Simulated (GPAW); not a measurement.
The system is NbRh.

```
Rh Nb
1.0
     4.51000    0.00000    0.00000
     0.00000    2.81300    0.00000
     0.00000    0.00000    4.80800
Rh Nb
2 2
Direct
  0.75000 0.50000 0.32800
  0.25000 0.50000 0.67200
  0.75000 0.00000 0.81800
  0.25000 0.00000 0.18200
```

Base run:

```yaml
Program: GPAW 26.7.0
Functional: r2SCAN
Potentials_or_basis: GPAW PAW data sets (gpaw-data 1.2.1)
Cutoff: 600 eV
Basis: pw
k_mesh: 5 × 7 × 5
Occupations: fermi-dirac, width 0.05 eV
Spin: no spin polarisation
Hubbard_terms: Nb d U = 5 eV, Rh d U = 5 eV
```

Its results: band gap on the k mesh none (metal or under the smearing width); pressure 17.8 GPa; largest force 0.675 eV/Å.

Task: The run is repeated on the same cell with these changes: hubbard terms from Nb d U = 5 eV, Rh d U = 5 eV to Nb d U = 6 eV, Rh d U = 6 eV. What comes out?

Result: Band gap on the k mesh none (metal or under the smearing width); pressure 25.3 GPa; largest force 0.456 eV/Å.

Caveats: the PAW data sets were made with another functional, which shifts forces and pressure a little; U without spin polarisation on a metal has little footing; the U is typed as a test and isn't derived for this compound.

Timing: of two timed runs behind this (r2SCAN+U single point; inputs of 4 atoms), the shorter took 8.4 min of wall time and the longer 11 min, on one thread of Arm Neoverse V2. The hosts were shared with other jobs, which can slow a run.
